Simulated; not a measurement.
Method: DFT PBE, scalar-relativistic, plane waves, PAW, and for the lanthanide a 4f-in-core norm-conserving potential. All cells share a 690 eV cutoff and Γ-centred k meshes spaced at most about 0.3 Å⁻¹ (about 0.25 or finer for metals, 2π included). No spin polarisation.

These are static total energies at zero pressure.

Two relaxed structures of TmCd:

A.

```
Tm Cd
1.0
     3.49413    0.00000    0.00000
    -1.74707    3.02601    0.00000
     0.00000    0.00000    5.00284
Tm Cd
1 1
Cartesian
  1.7471 1.0087 2.5014
  0.0000 0.0000 0.0000
```

B.

```
Tm Cd
1.0
     3.68404    0.00000    0.00000
     0.00000    3.68404    0.00000
     0.00000    0.00000    3.68404
Tm Cd
1 1
Direct
  0.50000 0.50000 0.50000
  0.00000 0.00000 0.00000
```

Question: Which would you expect to be lower, and how large is the difference?

Answer: B is lower, by 235 meV/atom. A has Tm and Cd ordered on hcp sites, space group P-6m2 (No. 187), 26.4 Å³/atom and no gap on its mesh; B has the caesium chloride type, space group Pm-3m (No. 221), 25.0 Å³/atom and no gap. Counting all near atoms (those within 1.25 times the shortest distance at each site; a plus sign parts nearer from farther groups), A has Tm 12, Cd 12 and B has Tm 8+6, Cd 8+6. The denser one is the lower, and pressure would at first widen the difference. In A, around Tm lie 6 Cd at 3.21 Å and 6 Tm at 3.49 Å; Cd has 6 Tm at 3.21 Å and 6 Cd at 3.49 Å. In B, Tm is surrounded by 8 Cd at 3.19 Å and 6 Tm at 3.68 Å; Cd is surrounded by 8 Tm at 3.19 Å and 6 Cd at 3.68 Å. Origin: A, invented; B, reached from a cell as deposited in COD, among other starts.

Cells relaxed within their symmetry can be saddle points.

The lanthanide is trivalent by construction, without f bands, f moments or other valences.
